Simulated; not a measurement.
**BeCo: response to uniaxial strain along c**

The task here is to estimate one member of a computed series from the others.

Computed with an electronic-structure code (DFT PBE, scalar-relativistic, plane waves, PAW, unless a step's input says otherwise).

2 further runs of the same task are left out: 2 set aside as unsound or not needed.

**The starting structure**

Symmetry: Pm-3m, No. 221, cubic system. The conventional cell has a = 2.593 Å, b = 2.593 Å, c = 2.593 Å, α = 90.00°, β = 90.00°, γ = 90.00°. Be (site symmetry m-3m) is surrounded by 8 Co at 2.25 Å. Co (site symmetry m-3m) is surrounded by 8 Be at 2.25 Å.

Structure file:

```cif
data_structure
_symmetry_space_group_name_H-M 'Pm-3m'
_symmetry_Int_Tables_number 221
_cell_length_a 2.5928
_cell_length_b 2.5928
_cell_length_c 2.5928
_cell_angle_alpha 90.000
_cell_angle_beta 90.000
_cell_angle_gamma 90.000
_cell_volume 17.43
loop_
_atom_site_label
_atom_site_type_symbol
_atom_site_symmetry_multiplicity
_atom_site_Wyckoff_symbol
_atom_site_fract_x
_atom_site_fract_y
_atom_site_fract_z
_atom_site_occupancy
Be1 Be 1 a 0.00000 0.00000 0.00000 1
Co1 Co 1 b 0.50000 0.50000 0.50000 1
```

This cell was relaxed beforehand with the same method: volume 8.72 Å³/atom, gap on the mesh none (metal), site moments up to 0.4 μB.

The unstrained cell was computed beforehand with the same settings: E(σ→0) = -5219.5140 eV for 2 atoms, gap none (metal).

The first run:

input.yaml

```yaml
crystal:
  lattice:
    - [2.5992853838, 0.0, 0.0]
    - [0.0, 2.5992853838, 0.0]
    - [0.0, 0.0, 2.5668753416]
  atoms:
    - { symbol: Be, position: [0.0, 0.0, 0.0] }
    - { symbol: Co, position: [0.5, 0.5, 0.5], spin: 0.47 }
basis:
  ecutwfc: 420
kpoints:
  mp_grid: { grid: [16, 16, 16] }
hamiltonian:
  xc: pbe
scf:
  occupations: { method: gaussian, width: 0.1 }
output:
  forces: true
  stress: true
  eigenvalues: true
  populations: true
magnetization:
  spin_polarized: true
relax:
  adjacent_minimum: "off"
  f_tol: 0.008
  max_steps: 40
  cell: { stress_tol: 0.05, fix: [c, angles] }
```

Steps of the session up to this table: At -1.0 %; At +1.0 %; At -2.0 %; Strain +2.0 %; The cell strained by -3.0 %; The cell strained by +3.0 %.

One of the session's tables, all rows but one given; the rest of the session is left out.

Lengths are those of the vectors of the cell that was run; stresses in GPa:

| strain (%) | ΔE (meV/atom) | a (Å) | b (Å) | c (Å) |
| --- | --- | --- | --- | --- |
| -3.0 | 6.1 | 2.618 | 2.618 | 2.515 |
| -2.0 | 2.6 | 2.609 | 2.609 | 2.541 |
| -1.0 | 0.6 | 2.601 | 2.601 | 2.567 |
| +0.0 | 0.0 | 2.593 | 2.593 | 2.593 |
| +1.0 | ? | ? | ? | ? |
| +2.0 | 2.3 | 2.577 | 2.577 | 2.645 |
| +3.0 | 5.1 | 2.570 | 2.570 | 2.671 |

Estimate the missing values for strain (%) = +1.0.

Worked estimate for «ΔE (meV/atom)». A straight line through the neighbours (0.0, 0.0) and (2.0, 2.3) gives 0.0 + (2.3 − 0.0) × (1.0 − 0.0) / (2.0 − 0.0) = 1.1; a parabola fitted to 4 rows on both sides gives 0.6.

The run gave: ΔE (meV/atom): 0.6; a (Å): 2.585; b (Å): 2.585; c (Å): 2.619. In «ΔE (meV/atom)» the line misses by +0.5 and the parabola by 0.0.

ΔE is over the unstrained cell. Stress in GPa, positive in compression, on the Cartesian axes of the input. 

Wall times with 2 atoms in the input: PBE single point, 10 s; PBE cell relaxation (7 runs), 33 to 73 s each. They ran on one thread of Arm Neoverse V1 (where recorded). Each time covers all that its run computed. Some hosts were shared with other jobs. The program was a development build.
